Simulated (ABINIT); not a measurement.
Crystal: WO3.

```xyz
4
Lattice="3.8062 0.0000 0.0000 0.0000 3.8062 0.0000 0.0000 0.0000 3.8062" Properties=species:S:1:pos:R:3 pbc="T T T"
W     0.0000    0.0000    0.0000
O     1.9031    0.0000    0.0000
O     0.0000    1.9031    0.0000
O     0.0000    0.0000    1.9031
```

The cell comes from a database or a generator and needn't be the stable form of this composition.

Base run:

- Program: ABINIT 10.8.3 (patched build)
- Functional: TB-mBJ
- Potentials or basis: JTH PAW LDA v2.0
- Cutoff: 762 eV
- k mesh: 7 × 7 × 7
- Occupations: fermi-dirac, width 0.05 eV
- Spin: no spin polarisation

Its results: band gap on the k mesh 1.74 eV, indirect (least direct gap 2.75 eV).

**Question.** The run is repeated on the same cell with these changes: functional from TB-mBJ to LDA; cutoff from 762 eV to 626 eV; fine-grid cutoff from 1360.57 eV to 1224.51 eV. What comes out?

**Answer.** Band gap on the k mesh 0.56 eV, indirect (least direct gap 1.55 eV).

Caveats: spin-orbit coupling is left out, which moves the levels of the heavy elements; the atomic spheres overlap; the constant c of TB-mBJ comes from the pseudo density here, which moves gaps by up to 0.3 eV between sets of potentials (some runs).

A k mesh can miss the band edges.

Wall times with 4 atoms in the input: LDA band structure, 53 s; TB-mBJ band structure, 16 min. They ran on one thread of Intel Xeon Platinum 8488C (Sapphire Rapids). Launch command: `abinit run.abi > log 2>&1`. The times give a sense of scale, and aren't a controlled comparison. The hosts were shared with other jobs, which can slow a run.
